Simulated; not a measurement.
ScF$_{3}$ (R32), two-dimensional strain map

Computed with DFT LDA, scalar-relativistic, plane waves, PAW. The runs took a 420 eV cutoff, a Γ-centred 9×9×9 mesh and Gaussian smearing (0.05 eV). No spin polarisation. Energies are free energies at this smearing, counted from the undisturbed cell; pressure is positive in compression.

Zero of the scan (as given, not relaxed at this level; it stands at -22.0 GPa, and it needn't be the usual structure):

```
CELL_PARAMETERS angstrom
2.83342 1.63587 2.33926
-2.83342 1.63587 2.33926
0.00000 -3.27175 2.33926
ATOMIC_POSITIONS crystal
Sc 0.00000 0.00000 0.00000
F 0.50000 0.27500 0.72500
F 0.72500 0.50000 0.27500
F 0.27500 0.72500 0.50000
```

The cell is strained by p along both x and y and by q along z, fractional coordinates fixed. Points are written (p, q).

Energy above the undisturbed cell in meV/atom (a dash: not computed):

```csv
p \ q,-0.050,-0.025,0.000,0.025,0.050
-0.050,-299.8,-280.3,-256.5,-228.5,-197.0
-0.025,-182.2,–,-134.0,–,-72.1
0.000,-52.5,-27.8,0.0,30.7,63.9
0.050,227.7,–,287.7,–,354.7
```

Pressure in GPa:

| p \ q | -0.050 | -0.025 | 0.000 | 0.025 | 0.050 |
| --- | --- | --- | --- | --- | --- |
| -0.050 | -18.5 | -19.2 | -19.7 | -20.1 | -20.3 |
| -0.025 | -20.4 | – | -21.2 | – | -21.5 |
| 0.000 | -21.6 | -21.9 | -22.0 | -22.1 | -22.1 |
| 0.050 | -22.3 | – | -22.2 | – | -21.9 |

Gap on the k-mesh in eV:

```
 p \ q  -0.050  -0.025  0.000  0.025  0.050
-0.050    2.24    2.30   2.34   2.36   2.36
-0.025    1.99       –   2.10      –   2.14
 0.000    1.75    1.81   1.86   1.90   1.93
 0.050    1.31       –   1.42      –   1.49
```

Run times: 16 of the runs behind this (LDA single point; inputs of 4 atoms) needed 2.3 to 4.6 s of wall time each (median 2.6 s), on one thread of Arm Neoverse V2 (where recorded). Launch command of the longest: `dft run input.yaml --threads 1 --pin off --max-ram 2560MiB --backend cpu --events-out ev --progress --plain --runs-dir out`. Some hosts were shared, so the times are rough. The program was a development build.
